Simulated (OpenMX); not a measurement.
# SiO2 (I-42d) in OpenMX: a series of runs

Aim: see how the results for SiO2 move with the level of theory and the settings. Levels: PBE, LDA. Tasks: band structure.

All numbers are computed with OpenMX 3.8.5; they aren't measurements. Logs are shortened: lines on timing, memory, paths and dates and some standing lists are left out, and cuts for length are marked.

## 1. Starting point

Symmetry: I-42d, No. 122, tetragonal system. Conventional cell: a = 5.153 Å, b = 5.153 Å, c = 7.311 Å, α = 90.00°, β = 90.00°, γ = 90.00°. Si (site symmetry -4) has 4 O at 1.66 Å as nearest neighbours. Around O (site symmetry 2) lie 2 Si at 1.66 Å.

The cell comes from a database or a generator and needn't be the stable form of this composition.

## 2. Band structure, PBE

Input file SiO2.dat:

```
System.CurrrentDirectory             ./
System.Name                          SiO2
DATA.PATH                            ./DFT_DATA13
level.of.stdout                      1
level.of.fileout                     0
Species.Number                       2
<Definition.of.Atomic.Species
  Si  Si7.0-s2p2d1           Si_PBE13
  O   O6.0-s2p2d1            O_PBE13
Definition.of.Atomic.Species>

Atoms.Number                         6
Atoms.SpeciesAndCoordinates.Unit     FRAC
<Atoms.SpeciesAndCoordinates
    1  Si    0.7500000000    0.2500000000    0.5000000000   2.000  2.000
    2  Si    0.0000000000    0.0000000000    0.0000000000   2.000  2.000
    3  O     0.8750000000    0.0282138700    0.6532138700   3.000  3.000
    4  O     0.7782138700    0.1250000000    0.1532138700   3.000  3.000
    5  O     0.9717861300    0.6250000000    0.8467861300   3.000  3.000
    6  O     0.3750000000    0.2217861300    0.3467861300   3.000  3.000
Atoms.SpeciesAndCoordinates>

Atoms.UnitVectors.Unit               Ang
<Atoms.UnitVectors
    -2.5763820812    2.5763820812    3.6556712422
     2.5763820812   -2.5763820812    3.6556712422
     2.5763820812    2.5763820812   -3.6556712422
Atoms.UnitVectors>

scf.XcType                           GGA-PBE
scf.SpinPolarization                 off
scf.ElectronicTemperature            580.226
scf.energycutoff                     400.0
scf.maxIter                          100
scf.EigenvalueSolver                 band
scf.Kgrid                            7 7 7
scf.Mixing.Type                      rmm-diisk
scf.Init.Mixing.Weight               0.05
scf.Min.Mixing.Weight                0.001
scf.Max.Mixing.Weight                0.3
scf.Mixing.History                   25
scf.Mixing.StartPulay                8
scf.criterion                        1.0e-8
scf.stress.tensor                    on
MD.Type                              nomd
Band.dispersion                      on
Band.Nkpath                          11
<Band.kpath
   11   0.000000  0.000000  0.000000    0.500000 -0.500000  0.000000  G X
    5   0.500000 -0.500000  0.000000    0.500000 -0.500000  0.248345  X Y
    4   0.500000 -0.500000  0.248345    0.374173 -0.374173  0.374173  Y S
   12   0.374173 -0.374173  0.374173    0.000000  0.000000  0.000000  S G
   11   0.000000  0.000000  0.000000    0.500000  0.500000 -0.500000  G Z
    4   0.500000  0.500000 -0.500000    0.625827  0.374173 -0.374173  Z S1
    7   0.625827  0.374173 -0.374173    0.500000  0.000000  0.000000  S1 N
    8   0.500000  0.000000  0.000000    0.750000 -0.250000 -0.250000  N P
    8   0.750000 -0.250000 -0.250000    0.751655  0.248345 -0.500000  P Y1
    6   0.751655  0.248345 -0.500000    0.500000  0.500000 -0.500000  Y1 Z
    5   0.500000 -0.500000  0.000000    0.750000 -0.250000 -0.250000  X P
Band.kpath>
```

Potentials or basis: OpenMX 2013 PBE set, Si7.0-s2p2d1, O6.0-s2p2d1, grid cutoff 400 Ry.

Command:

```console
openmx SiO2.dat -nt 1 > SiO2.std
```

SiO2.out:

```text
Required cutoff energy (Ryd) for 3D-grids = 400.0000
      Used cutoff energy (Ryd) for 3D-grids = 389.4877, 389.4877, 421.5767
  Num. of grids of a-, b-, and c-axes = 50, 50, 45

  Num.Grid1.    50
  Num.Grid2.    50
  Num.Grid3.    45

  Cell_Volume =    655.004329906059 (Bohr^3)
  GridVol     =      0.005822260710 (Bohr^3)
  Cell vectors (bohr) of the grid cell (gtv)
    gtv_a = -0.097373123507,  0.097373123507,  0.138164339042
    gtv_b =  0.097373123507, -0.097373123507,  0.138164339042
    gtv_c =  0.108192359452,  0.108192359452, -0.153515932269
    |gtv_a| =  0.195070333331
    |gtv_b| =  0.195070333331
    |gtv_c| =  0.216744814812

***********************************************************

***********************************************************
                  SCF history at MD= 1
***********************************************************

   SCF=   1  NormRD=  1.000000000000  Uele= -19.070642862042
   SCF=   2  NormRD=  3.914915195174  Uele= -18.721825938996
   SCF=   3  NormRD=  3.889482325217  Uele= -18.704232195635
   SCF=   4  NormRD=  1.981000243005  Uele= -17.388098331038
   SCF=   5  NormRD=  0.983689707524  Uele= -16.687211155540
   SCF=   6  NormRD=  0.669114724851  Uele= -16.532183072572
   SCF=   7  NormRD=  0.481554658887  Uele= -16.524965434234
   SCF=   8  NormRD=  0.343942508249  Uele= -16.548718407734
   SCF=   9  NormRD=  0.024585694064  Uele= -16.650192954844
   SCF=  10  NormRD=  0.005330770415  Uele= -16.634279642631
   SCF=  11  NormRD=  0.000372897109  Uele= -16.632820314382
   SCF=  12  NormRD=  0.000055128316  Uele= -16.632925773373
   SCF=  13  NormRD=  0.000024298862  Uele= -16.632919824698
   SCF=  14  NormRD=  0.000007028811  Uele= -16.632920857723
   SCF=  15  NormRD=  0.000000142962  Uele= -16.632922043407
   SCF=  16  NormRD=  0.000000060776  Uele= -16.632922000978
   SCF=  17  NormRD=  0.000000028191  Uele= -16.632922001104

***********************************************************
        Total energy (Hartree) at MD = 1
***********************************************************

  Uele.        -16.632922001104

  Ukin.         50.716410777206
  UH0.        -786.710243996842
  UH1.           0.236492340738
  Una.         -61.480658913206
  Unl.          13.810236157005
  Uxc0.         -9.343486875888
  Uxc1.         -9.343486875888
  Ucore.       728.470432486818
  Uhub.          0.000000000000
  Ucs.           0.000000000000
  Uzs.           0.000000000000
  Uzo.           0.000000000000
  Uef.           0.000000000000
  UvdW           0.000000000000
  Utot.        -73.644304900057

  Note:
[... 19 lines left out ...]
  (see also PRB 72, 045121(2005) for the energy contributions)

  Chemical potential (Hartree)      -0.156250000000

***********************************************************
           Eigenvalues (Hartree) of SCF KS-eq.
***********************************************************

   Chemical Potential (Hatree) =  -0.15625000000000
   Number of States            =  32.00000000000000
   Eigenvalues
              Up-spin           Down-spin

   kloop=0
   k1=  -0.42857 k2=  -0.42857 k3=  -0.42857

    1   -0.94816507136769  -0.94816507136769
    2   -0.93411240427340  -0.93411240427340
    3   -0.90495198213230  -0.90495198213230
    4   -0.90459118185968  -0.90459118185968
    5   -0.55383377420593  -0.55383377420593
    6   -0.52336807320877  -0.52336807320877
[... 14 lines left out ...]
   21    0.12611921190117   0.12611921190117
   22    0.13370711855199   0.13370711855199
   [... 56 higher levels ...]

   kloop=1
   k1=  -0.42857 k2=  -0.42857 k3=  -0.28571

    1   -0.94666256741440  -0.94666256741440
    2   -0.93735000367050  -0.93735000367050
    3   -0.90398375749898  -0.90398375749898
    4   -0.90323328544581  -0.90323328544581
    5   -0.55255026299233  -0.55255026299233
    6   -0.53121032837516  -0.53121032837516
[... 14 lines left out ...]
   21    0.11541447091275   0.11541447091275
   22    0.11824087990395   0.11824087990395
   [... 56 higher levels ...]

   [... 169 further k-points ...]

   kloop=171
   k1=   0.00000 k2=  -0.00000 k3=   0.00000

    1   -0.97269307066544  -0.97269307066544
    2   -0.90424091736651  -0.90424091736651
    3   -0.90423272963567  -0.90423272963567
    4   -0.89870711159704  -0.89870711159704
    5   -0.61561121489273  -0.61561121489273
    6   -0.47957478946966  -0.47957478946966
[... 14 lines left out ...]
   21    0.14248954793116   0.14248954793116
   22    0.17191754885903   0.17191754885903
   [... 56 higher levels ...]

***********************************************************
                   Mulliken populations
***********************************************************

  Total spin moment (muB)   0.000000000

                    Up spin      Down spin     Sum           Diff
      1   Si      1.456815927  1.456815927   2.913631854   0.000000000
      2   Si      1.456843213  1.456843213   2.913686426   0.000000000
      3    O      3.271592247  3.271592247   6.543184493   0.000000000
      4    O      3.271554536  3.271554536   6.543109073   0.000000000
      5    O      3.271591731  3.271591731   6.543183462   0.000000000
      6    O      3.271602346  3.271602346   6.543204692   0.000000000

 Sum of MulP: up   =    16.00000 down          =    16.00000
              total=    32.00000 ideal(neutral)=    32.00000

  Decomposed Mulliken populations

    1   Si          Up spin      Down spin     Sum           Diff
            multiple
  s           0    0.301675533  0.301675533   0.603351066   0.000000000
   sum over m      0.301675533  0.301675533   0.603351066   0.000000000
  s           1    0.043000357  0.043000357   0.086000714   0.000000000
   sum over m      0.043000357  0.043000357   0.086000714   0.000000000
   sum over m+mul  0.344675890  0.344675890   0.689351780   0.000000000
  px          0    0.189557591  0.189557591   0.379115182   0.000000000
  py          0    0.189531194  0.189531194   0.379062388   0.000000000
  pz          0    0.203459333  0.203459333   0.406918666   0.000000000
   sum over m      0.582548118  0.582548118   1.165096236   0.000000000
  px          1    0.037415600  0.037415600   0.074831200   0.000000000
  py          1    0.037398355  0.037398355   0.074796711   0.000000000
  pz          1    0.031980606  0.031980606   0.063961213   0.000000000
   sum over m      0.106794562  0.106794562   0.213589123   0.000000000
   sum over m+mul  0.689342680  0.689342680   1.378685360   0.000000000
  d3z^2-r^2   0    0.078665556  0.078665556   0.157331112   0.000000000
  dx^2-y^2    0    0.087532386  0.087532386   0.175064772   0.000000000
  dxy         0    0.083491775  0.083491775   0.166983549   0.000000000
  dxz         0    0.086553935  0.086553935   0.173107870   0.000000000
  dyz         0    0.086553706  0.086553706   0.173107411   0.000000000
   sum over m      0.422797357  0.422797357   0.845594715   0.000000000
   sum over m+mul  0.422797357  0.422797357   0.845594715   0.000000000

    2   Si          Up spin      Down spin     Sum           Diff
            multiple
  s           0    0.301696974  0.301696974   0.603393949   0.000000000
   sum over m      0.301696974  0.301696974   0.603393949   0.000000000
  s           1    0.042997580  0.042997580   0.085995159   0.000000000
   sum over m      0.042997580  0.042997580   0.085995159   0.000000000
   sum over m+mul  0.344694554  0.344694554   0.689389108   0.000000000
  px          0    0.189533128  0.189533128   0.379066256   0.000000000
  py          0    0.189575307  0.189575307   0.379150613   0.000000000
  pz          0    0.203442500  0.203442500   0.406885000   0.000000000
   sum over m      0.582550935  0.582550935   1.165101870   0.000000000
  px          1    0.037399267  0.037399267   0.074798535   0.000000000
  py          1    0.037416395  0.037416395   0.074832790   0.000000000
  pz          1    0.031982895  0.031982895   0.063965790   0.000000000
   sum over m      0.106798557  0.106798557   0.213597114   0.000000000
   sum over m+mul  0.689349492  0.689349492   1.378698984   0.000000000
  d3z^2-r^2   0    0.078662664  0.078662664   0.157325328   0.000000000
  dx^2-y^2    0    0.087538761  0.087538761   0.175077522   0.000000000
  dxy         0    0.083490992  0.083490992   0.166981985   0.000000000
  dxz         0    0.086554197  0.086554197   0.173108393   0.000000000
  dyz         0    0.086552553  0.086552553   0.173105107   0.000000000
   sum over m      0.422799167  0.422799167   0.845598335   0.000000000
   sum over m+mul  0.422799167  0.422799167   0.845598335   0.000000000
[... 56 lines left out ...]
  px          0    0.768188891  0.768188891   1.536377783   0.000000000
  py          0    0.841490552  0.841490552   1.682981103   0.000000000
  pz          0    0.814827850  0.814827850   1.629655699   0.000000000
   sum over m      2.424507292  2.424507292   4.849014585   0.000000000
  px          1   -0.004259823 -0.004259823  -0.008519645   0.000000000
  py          1    0.000624728  0.000624728   0.001249456   0.000000000
  pz          1   -0.000217656 -0.000217656  -0.000435313   0.000000000
   sum over m     -0.003852751 -0.003852751  -0.007705502   0.000000000
   sum over m+mul  2.420654541  2.420654541   4.841309083   0.000000000
  d3z^2-r^2   0   -0.000138781 -0.000138781  -0.000277561   0.000000000
  dx^2-y^2    0    0.000761962  0.000761962   0.001523925   0.000000000
  dxy         0    0.001156485  0.001156485   0.002312971   0.000000000
  dxz         0    0.001046686  0.001046686   0.002093373   0.000000000
  dyz         0    0.001005605  0.001005605   0.002011209   0.000000000
   sum over m      0.003831958  0.003831958   0.007663917   0.000000000
   sum over m+mul  0.003831958  0.003831958   0.007663917   0.000000000

    6    O          Up spin      Down spin     Sum           Diff
            multiple
  s           0    0.849835544  0.849835544   1.699671088   0.000000000
   sum over m      0.849835544  0.849835544   1.699671088   0.000000000
  s           1   -0.002730050 -0.002730050  -0.005460101   0.000000000
   sum over m     -0.002730050 -0.002730050  -0.005460101   0.000000000
   sum over m+mul  0.847105494  0.847105494   1.694210988   0.000000000
  px          0    0.841492123  0.841492123   1.682984246   0.000000000
  py          0    0.768209930  0.768209930   1.536419860   0.000000000
  pz          0    0.814814597  0.814814597   1.629629195   0.000000000
   sum over m      2.424516651  2.424516651   4.849033302   0.000000000
  px          1    0.000625518  0.000625518   0.001251036   0.000000000
  py          1   -0.004259668 -0.004259668  -0.008519336   0.000000000
  pz          1   -0.000218066 -0.000218066  -0.000436132   0.000000000
   sum over m     -0.003852216 -0.003852216  -0.007704432   0.000000000
   sum over m+mul  2.420664435  2.420664435   4.841328870   0.000000000
  d3z^2-r^2   0   -0.000138728 -0.000138728  -0.000277456   0.000000000
  dx^2-y^2    0    0.000762035  0.000762035   0.001524069   0.000000000
  dxy         0    0.001156732  0.001156732   0.002313464   0.000000000
  dxz         0    0.001005628  0.001005628   0.002011256   0.000000000
  dyz         0    0.001046751  0.001046751   0.002093502   0.000000000
   sum over m      0.003832417  0.003832417   0.007664835   0.000000000
   sum over m+mul  0.003832417  0.003832417   0.007664835   0.000000000

***********************************************************
       xyz-coordinates (Ang) and forces (Hartree/Bohr)
***********************************************************

<coordinates.forces
  6
    1    Si     0.00000   2.57638   1.82784   0.000068305512 -0.000139925663 -0.000018971650
    2    Si     0.00000   0.00000   0.00000  -0.000136361793  0.000069463203 -0.000022342600
    3     O    -0.49872   3.86457   0.91392   0.003253610154  0.000205429699 -0.000265158723
    4     O    -1.28819   2.07767   2.74175  -0.000010523409  0.003428172751 -0.000240395799
    5     O     1.28819   3.07510   2.74175  -0.000196773082 -0.002981562964 -0.000233415426
    6     O     0.49872   1.28819   0.91392  -0.003048826532  0.000290835119  0.000086947320
coordinates.forces>

***********************************************************
       Fractional coordinates of the final structure
***********************************************************

     1     Si     0.75000000000000   0.25000000000000   0.50000000000000
     2     Si     0.00000000000000   0.00000000000000   0.00000000000000
     3      O     0.87500000000000   0.02821387000000   0.65321387000000
     4      O     0.77821387000000   0.12500000000000   0.15321387000000
     5      O     0.97178613000000   0.62500000000000   0.84678613000000
     6      O     0.37500000000000   0.22178613000000   0.34678613000000
```

Run time: 100 s. Hardware: 1 thread of Arm Neoverse V2, shared host; peak memory 0.78 GiB.

What came out:

* Free energy: -2003.9636 eV
* Pressure: -4.1 GPa
* Largest force: 0.177 eV/Å
* Band gap on the k mesh: 5.78 eV, direct
* Band gap along the path: 5.78 eV, direct
* Mulliken charges: Si +1.09; O -0.54 e

Forces on the atoms (eV/Å):
```
Si   0.004 -0.007 -0.001
Si  -0.007  0.004 -0.001
O    0.167  0.011 -0.014
O   -0.001  0.176 -0.012
O   -0.010 -0.153 -0.012
O   -0.157  0.015  0.004
```

Levels at the corners of the path, in eV from the valence-band top:
| point | band 12 | band 13 | band 14 | band 15 | band 16 | band 17 | band 18 | band 19 | band 20 | band 21 |
| --- | --- | --- | --- | --- | --- | --- | --- | --- | --- | --- |
| Γ | -1.60 | -1.52 | -0.75 | 0.00 | 0.00 | 5.78 | 8.33 | 9.85 | 9.86 | 11.34 |
| X | -2.02 | -0.95 | -0.94 | -0.36 | -0.36 | 8.65 | 8.65 | 9.95 | 9.95 | 10.58 |
| Y | -1.86 | -1.09 | -1.09 | -0.49 | -0.49 | 8.77 | 8.77 | 9.74 | 9.74 | 10.66 |
| S | -1.53 | -1.43 | -1.16 | -0.64 | -0.31 | 8.39 | 9.07 | 9.55 | 9.81 | 10.81 |
| Γ | -1.60 | -1.52 | -0.75 | 0.00 | 0.00 | 5.78 | 8.33 | 9.85 | 9.86 | 11.34 |
| Z | -2.01 | -1.46 | -1.46 | -0.38 | -0.38 | 8.57 | 8.57 | 9.87 | 9.87 | 11.09 |
| S1 | -1.53 | -1.43 | -1.16 | -0.64 | -0.31 | 8.39 | 9.07 | 9.55 | 9.81 | 10.81 |
| N | -1.60 | -1.46 | -0.82 | -0.48 | -0.17 | 7.55 | 9.22 | 9.57 | 9.62 | 11.02 |
| P | -1.76 | -1.01 | -1.01 | -0.45 | -0.45 | 8.69 | 8.69 | 9.97 | 9.97 | 10.58 |
| Y1 | -1.86 | -1.09 | -1.09 | -0.49 | -0.49 | 8.77 | 8.77 | 9.74 | 9.74 | 10.66 |
| Z|X | -2.01 | -1.46 | -1.46 | -0.38 | -0.38 | 8.57 | 8.57 | 9.87 | 9.87 | 11.09 |
| P | -1.76 | -1.01 | -1.01 | -0.45 | -0.45 | 8.69 | 8.69 | 9.97 | 9.97 | 10.58 |

Caveat: Mulliken charges move with the basis; the basis of atomic orbitals isn't converged, which shifts pressures, moduli and gaps. A hybrid or GW would open this gap; PBE tends to underestimate it.

(Continued in part 2 of 2.)
